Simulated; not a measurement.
The cell is a 10-atom cell of ZnSnO3 (R3c) from a materials database; cell and atoms were relaxed with r2SCAN. Space group R3c (No. 161), trigonal; a = 5.270 Å, c = 14.021 Å in the conventional setting, 11.24 Å³ an atom. Zn is surrounded by 6 O at 1.99–2.33 Å; Sn is surrounded by 6 O at 2.04–2.10 Å; O is surrounded by 2 Zn at 1.99–2.33 Å and 2 Sn at 2.04–2.10 Å.

```yaml
crystal:
  lattice:
    - [2.63486, 1.52124, 4.67365]
    - [-2.63486, 1.52124, 4.67365]
    - [0.00000, -3.04247, 4.67365]
  atoms:
    - { symbol: Zn, position: [0.28361, 0.28361, 0.28361] }
    - { symbol: Zn, position: [0.78361, 0.78361, 0.78361] }
    - { symbol: Sn, position: [0.00147, 0.00147, 0.00147] }
    - { symbol: Sn, position: [0.50147, 0.50147, 0.50147] }
    - { symbol: O, position: [0.89235, 0.21419, 0.60697] }
    - { symbol: O, position: [0.60697, 0.89235, 0.21419] }
    - { symbol: O, position: [0.21419, 0.60697, 0.89235] }
    - { symbol: O, position: [0.10697, 0.71419, 0.39235] }
    - { symbol: O, position: [0.71419, 0.39235, 0.10697] }
    - { symbol: O, position: [0.39235, 0.10697, 0.71419] }
```

The questions ask for values computed with a PAW code on this geometry. The values are computed, non-magnetic, and not measurements.

Given (6×6×6 mesh): With PBE the gap is 1.41 eV and direct, at Γ.

Question: How does the gap change from PBE to PBE+SOC (6×6×6)?

Answer: The PBE+SOC gap is direct at Γ: 1.40 eV. The gap differs by -0.01 eV from PBE's.

Question: Estimate the gap with r2SCAN on 6×6×6.

Answer: r2SCAN gives a direct gap of 2.00 eV at Γ. The gap differs by +0.59 eV from PBE's.

Question: Order these levels by the gap that they give, smallest first.
A. r2SCAN
B. HSE06
C. PBE0
D. PBE

Answer: D (1.41 eV), A (2.00 eV), B (3.14 eV), C (3.85 eV).

Question: Roughly how does the cost of the PBE+SOC run (6×6×6) compare with r2SCAN's (6×6×6)?

Answer: About 3 times as much (5 core-minutes against 90 core-seconds, on 4 threads of Intel(R) Xeon(R) Processor @ 2.50GHz (Skylake/Cascade Lake), on a shared host).

Question: Relaxed again with PBEsol, is the cell stable at the zone centre, and where do its optical modes lie?

Answer: The zone-centre optical frequencies run from 109 to 668 cm⁻¹, none imaginary (the rest of the zone wasn't tested). With the long-range field the highest mode reaches 673 cm⁻¹. The program warns that the force constants, and all that is formed from them, aren't settled on this k mesh.

Only the levels marked +SOC include spin-orbit coupling.

The meshes of the hybrids are coarse, so their gaps aren't converged to the digits shown.
